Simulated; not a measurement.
The system is NbRu.

```xyz
2
Lattice="3.0000 0.0000 0.0000 0.0000 3.0000 0.0000 0.0000 0.0000 3.3800" Properties=species:S:1:pos:R:3 pbc="T T T"
Ru    1.5000    1.5000    1.6900
Nb    0.0000    0.0000    0.0000
```

* Program: an electronic-structure code
* Task: single point
* Functional: PBEsol
* Potentials or basis: all-electron LAPW, scalar-relativistic
* Cutoff: 256 eV (chosen from the basis error)
* Basis error allowed: 0.001 eV/atom
* k mesh: 9 × 9 × 8
* Occupations: fermi-dirac, width 0.05 eV
* Spin: no spin polarisation

On this cell: pressure 4.6 GPa; largest force under 0.003 eV/Å; band gap on the k mesh none (metal or under the smearing width).

The same run follows on a disturbed copy (atoms moved at random, drawn with an rms of 0.05 Å):

```xyz
2
Lattice="3.0000 0.0000 0.0000 0.0000 3.0000 0.0000 0.0000 0.0000 3.3800" Properties=species:S:1:pos:R:3 pbc="T T T"
Ru    1.4928    1.5349    1.7247
Nb   -0.0354   -0.0095   -0.0319
```

Question: What changes?

Answer: The energy (extrapolated to zero smearing) moves by +7.9 meV/atom; pressure 5.2 GPa; largest force 0.376 eV/Å; band gap on the k mesh none (metal or under the smearing width).

Forces on the atoms (eV/Å):
```
Ru  -0.141 -0.218 -0.271
Nb   0.141  0.218  0.271
```

Stress tensor (GPa, compression positive):
```
6.04 0.04 0.03
0.04 5.82 0.05
0.03 0.05 3.71
```

The runs don't all hold the same shells in valence.

Of two timed runs behind this (PBEsol single point; inputs of 2 atoms), the shorter took 19 s of wall time and the longer 2.5 min, on one thread of Arm Neoverse V2. Launch command: `dft run input.yaml --threads 1 --pin off --max-ram 3072MiB --backend cpu --events-out ev --progress --plain --runs-dir out`. The hosts were shared, so the times are rough. The program was a development build.
